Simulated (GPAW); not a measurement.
# CuO (Tenorite) (Cc) in GPAW: equation of state

Aim: energy against volume of CuO (Tenorite) in PBEsol, for its equilibrium volume and stiffness.

Program: GPAW 26.7.0. These are calculated values, not measurements. Logs are shortened: lines on timing, memory, paths and dates and some standing lists are left out, and cuts for length are marked. The log counts tension as positive stress, the text compression.

## Step 1: The crystal as given

It takes space group Cc (No. 9, monoclinic). The conventional cell has a = 4.689 Å, b = 3.427 Å, c = 5.132 Å, α = 90.00°, β = 99.65°, γ = 90.00°. Around Cu (site symmetry 1) lie 4 O at 1.91 to 2.02 Å. O (site symmetry 1) has 4 Cu at 1.91 to 2.02 Å as nearest neighbours.

## Step 2: Equation of state, PBEsol

Contents of run.py:

```python
from ase import Atoms
from ase.eos import EquationOfState
from ase.io import Trajectory
from ase.units import GPa
from ase.parallel import parprint
from gpaw import GPAW, PW, setup_paths

setup_paths.insert(0, '.')

atoms = Atoms(['Cu', 'Cu', 'O', 'O'],
              cell=[[2.34465, -1.7134, 0.0],
                    [2.34465, 1.7134, 0.0],
                    [-0.8605543552, 0.0, 5.0594363927]],
              scaled_positions=[[0.4968, 0.0032, 0.5],
                                [0.0032, 0.4968, 0.0],
                                [0.4056, 0.5714, 0.7537],
                                [0.5714, 0.4056, 0.2537]],
              pbc=True)

traj = Trajectory('eos.traj', 'w')
volumes, energies = [], []
for x in [0.94, 0.96, 0.98, 1.0, 1.02, 1.04, 1.06]:
    a = atoms.copy()
    a.set_cell(atoms.cell * x**(1 / 3), scale_atoms=True)
    calc = GPAW(mode=PW(800),
                xc='PBEsol',
                kpts={'size': (10, 10, 5), 'gamma': True},
                occupations={'name': 'fermi-dirac', 'width': 0.05},
                nbands=33,
                convergence={'density': 1e-05, 'energy': 1e-05},
                maxiter=150,
                txt=f'eos-{x:.2f}.txt')
    a.calc = calc
    energies.append(a.get_potential_energy(force_consistent=True))
    volumes.append(a.get_volume())
    p = -a.get_stress()[:3].mean() / GPa
    calc.write(f'eos-{x:.2f}.gpw')
    traj.write(a)
    parprint(f'{x:.2f} {volumes[-1]:10.4f} A^3 {energies[-1]:14.6f} eV {p:9.3f} GPa', flush=True)

v0, e0, B = EquationOfState(volumes, energies, eos='birchmurnaghan').fit()
parprint(f'V0 = {v0:.4f} A^3, E0 = {e0:.6f} eV, B0 = {B / GPa:.2f} GPa')
```

Potentials or basis: PAW data sets generated in the run's folder for this functional, pw.

Run with:

```bash
$ gpaw-setup -f PBEsol Cu O
$ OMP_NUM_THREADS=1 mpirun -n 4 gpaw python run.py
```

The log of the run:

```text
__  _  _
 | _ |_)|_||  |
 |__||  | ||/\| - 26.7.0

Input parameters:
  mode=PW(ecut=800.0),
  convergence={'density': 1e-05, 'energy': 1e-05},
  kpts=MonkhorstPack(size=(10, 10, 5), gamma=True),
  maxiter=150,
  nbands=33,
  occupations=Occupations(name='fermi-dirac', width=0.05),
  xc=XC(name='PBEsol')

Diagonalizing LCAO Hamiltonian
Converting LCAO to pw mode

          O

       Cu
          O
         Cu

Atoms  # Å, Bohr magnetons
|   | symbol |        x |         y |        z |    initial magnetic moments |
|---|--------|----------|-----------|----------|-----------------------------|
| 0 |     Cu | 0.726900 | -0.828470 | 2.478077 | ( 0.0000,  0.0000,  0.0000) |
| 1 |     Cu | 1.148393 |  0.828470 | 0.000000 | ( 0.0000,  0.0000,  0.0000) |
| 2 |      O | 1.608601 |  0.278283 | 3.735453 | ( 0.0000,  0.0000,  0.0000) |
| 3 |      O | 2.030095 | -0.278283 | 1.257376 | ( 0.0000,  0.0000,  0.0000) |

Unit cell  # Å
| periodic |         x |         y |        z |  lengths |    angles |
|----------|-----------|-----------|----------|----------|-----------|
|      yes |  2.296787 | -1.678423 | 0.000000 | 2.844702 | 97.780819 |
|      yes |  2.296787 |  1.678423 | 0.000000 | 2.844702 | 97.780819 |
|      yes | -0.842987 |  0.000000 | 4.956154 | 5.027334 | 72.316432 |

Number of symmetries: 1
Symmetry operations  # r_c * U_cc + t_c -> r_c
|   | kind |            matrix            |
|---|------|------------------------------|
| 0 |  E   |  1, 0, 0,  0, 1, 0,  0, 0, 1 |

BZ-sampling:
  Number of BZ points: 500
  Number of IBZ points: 252

  Monkhorst-Pack size: [10, 10, 5]
  Monkhorst-Pack shift: [0.05, 0.05, 0.0]

K-points  # in reciprocal-cell coordinates
|     |                                coordinates |     weight |
|-----|--------------------------------------------|------------|
|   0 | (  0.00000000,   0.00000000,   0.00000000) | 0.00200000 |
|   1 | (  0.00000000,   0.00000000,   0.20000000) | 0.00400000 |
|   2 | (  0.00000000,   0.00000000,   0.40000000) | 0.00400000 |
|   3 | (  0.00000000,   0.10000000,  -0.40000000) | 0.00400000 |
|   4 | (  0.00000000,   0.10000000,  -0.20000000) | 0.00400000 |
|   5 | (  0.00000000,   0.10000000,   0.00000000) | 0.00400000 |
|   6 | (  0.00000000,   0.10000000,   0.20000000) | 0.00400000 |
|   7 | (  0.00000000,   0.10000000,   0.40000000) | 0.00400000 |
|   8 | (  0.00000000,   0.20000000,  -0.40000000) | 0.00400000 |
|   9 | (  0.00000000,   0.20000000,  -0.20000000) | 0.00400000 |
| ... |                                            |            |
| 251 | (  0.50000000,   0.50000000,   0.40000000) | 0.00400000 |

Plane wave coefficients: 1993
Cutoff: 800.0 eV

Spin-components: 1 (collinear spins)
Bands:           33
Projectors:      22
Spin-degeneracy: 2
Datatype:        complex128

Parallelization:
  kpt:    4
  domain: 1
  band:   1

Density:
  Valence electrons: 34.0
  Components: 1
  Grid points: [20 20 35]
  Charge: 0.0  # |e|

Potential:
  Grid points: [20 20 35]

species:
  Cu:
    name:    Copper
    Z:       29.0
    valence: 11
    core:    18
    charge:  0.0  # [|e|]
    compensation charges:
      type: gauss
      rc: 0.33  # [Å]
      lmax: 2
    cutoffs:
      filter: 2.06  # [Å]
      core: 2.43  # [Å]
    projectors
    | kind |    occ | energy [eV] | rcut [Å] |
    |------|--------|-------------|----------|
    |   4s |  1.000 |      -4.607 |    1.164 |
    |   4p |  0.000 |      -0.637 |    1.164 |
    |   3d | 10.000 |      -5.060 |    1.058 |
    |    s |        |      22.604 |    1.164 |
    |    p |        |      26.574 |    1.164 |
    |    d |        |      22.151 |    1.058 |

    Using partial waves for Cu as LCAO basis

  O:
    name:    Oxygen
    Z:       8.0
    valence: 6
    core:    2
    charge:  0.0  # [|e|]
    compensation charges:
      type: gauss
      rc: 0.21  # [Å]
      lmax: 2
    cutoffs:
      filter: 1.17  # [Å]
      core: 0.83  # [Å]
    projectors
    | kind |    occ | energy [eV] | rcut [Å] |
    |------|--------|-------------|----------|
    |   2s |  2.000 |     -23.808 |    0.688 |
    |   2p |  4.000 |      -8.972 |    0.598 |
    |    s |        |       3.404 |    0.688 |
    |    p |        |      18.239 |    0.598 |
    |    d |        |       0.000 |    0.619 |

    Using partial waves for O as LCAO basis

Reference energy: -94036.894853  # eV

eigensolver:
  PPCG
  Converge bands: occupied
  niter=2

density mixing:
  MSR1-Mixer
  Pratt-step length: 0.05
  Maximum mixing coefficient: 0.75
  Old densities: 10
  SVD Regularization: 0.005
  Good broyden scale: 1.0
  Trust region scale: 1.0
  Backstep threshold: 4.0
  History deletion threshold: 6.0
  Fourier metric: weight=20.0, sigma=0.015

occupation numbers:
  Fermi-Dirac:
    width: 0.0500  # eV

poisson solver:
  ecut: 6400.0  # eV

xc functional:
  name: PBEsol with 2 nearest neighbor stencil

convergence criteria:
- Maximum integral of absolute [dens]ity change: 1e-05 electrons / valence electron
- Maximum [total energy] change in last 3 cyles: 1e-05 eV / valence electron
- Maximum integral of absolute [eigenst]ate change: 4e-08 eV^2 / valence electron
maximum number of iterations: 150

SCF iterations
|iter     | |      energy | eigst |  dens |
|---------|-|-------------|-------|-------|
|iter:   1| |  -27.284399 | +0.24 |       |
|iter:   2| |  -24.890619 | -1.86 | -0.90 |
|iter:   3| |  -21.473984 | -1.25 | -1.00 |
|iter:   4| |  -21.422992 | -3.50 | -1.63 |
|iter:   5| |  -21.407011 | -3.29 | -1.79 |
|iter:   6| |  -21.393623 | -3.68 | -2.09 |
|iter:   7| |  -21.386318 | -4.50 | -2.27 |
|iter:   8| |  -21.386307 | -6.03 | -3.08 |
|iter:   9| |  -21.386315c| -5.88 | -3.27 |
|iter:  10| |  -21.386313c| -7.69c| -4.27 |
|iter:  11| |  -21.386313c| -8.19c| -4.63 |
|iter:  12| |  -21.386312c| -7.84c| -4.82 |
|iter:  13| |  -21.386312c| -8.73c| -5.40c|

Converged in 13 steps
Energy contributions relative to reference atoms: (reference = -94036.894853)

Energy contributions:
  Kinetic:           5.031591
  Coulomb:          -9.112461
  Zero:              0.647470
  External:          0.000000
  Xc:              -17.943836
  Entropy:          -0.018153
  Spinorbit:         0.000000
  ----------------------------
  Free energy:     -21.395389
  Extrapolated:    -21.386312

dipole moment: (-8.111769, -0.000000, -10.795661)  # |e|*Ang

Fermi level: 7.250
Eigenvalues  # (at kpt = [0.000, 0.000, 0.000])
| band index |      eig [eV] | occ [0-2] |
|------------|---------------|-----------|
|          0 |       -13.196 |     2.000 |
|        ... |               |           |
|          8 |         3.896 |     2.000 |
|          9 |         4.234 |     2.000 |
|         10 |         4.322 |     2.000 |
|         11 |         4.488 |     2.000 |
|         12 |         4.715 |     2.000 |
|         13 |         4.841 |     2.000 |
[... 8 lines left out ...]
|         22 |        23.094 |     0.000 |
|         23 |        23.776 |     0.000 |
|        ... |               |           |
|         32 |        31.654 |     0.000 |

No gap
No difference between direct/indirect transitions

Stress tensor  # eV/Ang^3
|         x |         y |         z |
|-----------|-----------|-----------|
| -0.084902 | -0.000000 |  0.022749 |
| -0.000000 | -0.069868 | -0.000000 |
|  0.022749 | -0.000000 | -0.090632 |

# Writing to eos-0.94.gpw (mode='')
```

Wall time 8.5 min (4 MPI ranks of Arm Neoverse V2, shared host); peak memory 0.44 GiB.

What came out:

```
Equilibrium volume                        : 10.20 Å³/atom
Bulk modulus at fixed shape and positions : 183 GPa
Pressure derivative of the bulk modulus   : 4.7
```

Energy against volume, from the lowest point:
```
volume (Å³/atom)  energy (meV/atom)
           9.553              26.12
           9.756              11.72
           9.959               3.20
          10.163               0.00
          10.366               1.49
          10.569               7.19
          10.772              16.63
```

Caveat: with this Cu data set, volumes or pressures lay over 1.5 % or 2 GPa off other programs in two to four cells of ten; the cell was scaled at fixed shape and fractional positions, which overstates the stiffness of a crystal with free parameters, most of all of layers and chains; the run has no spin polarisation.
